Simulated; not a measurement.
## Substitutions in Cu

Computed with DFT PBE, scalar-relativistic, plane waves, PAW. Settings: 420 eV cutoff, 18×18×6 k-mesh, Gaussian smearing of 0.10 eV, no spin polarisation.

Reference structure (relaxed):

Space group P6_3/mmc (No. 194). a = 2.567 Å, b = 2.567 Å, c = 8.387 Å, α = 90.00°, β = 90.00°, γ = 120.00°
```csv
atom,site,symmetry,x,y,z
Cu,2a,-3m.,0.0000,0.0000,0.0000
Cu,2c,-6m2,0.3333,0.6667,0.2500
```

Each substitution replaces an element on all its sites; cell and atoms are then relaxed within the symmetry of the start. The crystals needn't be the stable forms of their compositions. Lengths are those of the primitive cell. Mesh and smearing follow each crystal's size and gap, and collinear spin was kept, from parallel moments, in Fe, Co alone; the others ran without spin polarisation.

Energies of formation count from the elements' standard states in the same functional (gases as molecules, bromine and mercury as crystals, carbon as graphite, phosphorus as black phosphorus), at zero temperature and without zero-point motion.

| change | formula | V (Å³/atom) | a (Å) | b (Å) | c (Å) | gap (eV) | space group | ΔH_f (eV/atom) | moment (μB/cell) |
| --- | --- | --- | --- | --- | --- | --- | --- | --- | --- |
| none | Cu | 11.97 | 2.567 | 2.567 | 8.387 | metal | P6_3/mmc (194) | 0.006 | 0.00 |
| Cu→Fe | Fe | 12.05 | 2.535 | 2.535 | 8.662 | metal | P6_3/mmc (194) | 0.180 | 10.34 |
| Cu→Co | Co | 10.88 | 2.492 | 2.492 | 8.093 | metal | P6_3/mmc (194) | 0.004 | 6.52 |
| Cu→K | K | 73.80 | 4.726 | 4.726 | 15.265 | metal | P6_3/mmc (194) | -0.001 | 0.00 |
| Cu→Ag | Ag | 17.86 | 2.934 | 2.934 | 9.580 | metal | P6_3/mmc (194) | 0.000 | 0.00 |

Time and hardware: 10 of the runs behind this needed 4.4 s to 6.1 min of wall time each (median 50 s), on one thread of Arm Neoverse V1 or Arm Neoverse V2 (where recorded). Launch command of the longest: `dft run input.yaml --threads 1 --pin off --max-ram 2560MiB --backend cpu --events-out ev --progress --plain --runs-dir out`. Some hosts were shared, and the program was a development build.
